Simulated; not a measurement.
Input and command of a calculation (plane waves; scalar-relativistic PAW potentials unless the input names others):

```yaml
crystal:
  lattice:
    - [0.0, 2.7475, 3.04]
    - [2.59, 0.0, 3.04]
    - [2.59, 2.7475, 0.0]
  atoms:
    - { symbol: Tl, position: [0.0, 0.0, 0.0] }
    - { symbol: F, position: [0.5163785259, 0.4836214741, 0.5163785259] }
basis:
  ecutwfc: 420
kpoints:
  mp_grid: { grid: [8, 8, 8] }
hamiltonian:
  xc: pbesol
scf:
  occupations: { method: gaussian, width: 0.02 }
  convergence: { dr2_threshold: 0.0 }
  max_iter: 100
output:
  forces: true
  eigenvalues: true
  stress: true
```

```bash
dft run input.yaml --threads 1 --pin off --max-ram 1331MiB --backend cpu --events-out ev --progress --plain --runs-dir out
```

Question: What will the program do with this input?

Answer: The program refuses it, because of an SCF threshold below what rounding errors let most runs reach (scf.convergence.dr2_threshold: not typed → 0.0). Without that key it is accepted.

Abridged log:
```
Error: invalid value for `scf.convergence.dr2_threshold`: must be finite and > 0; got 0 eV
```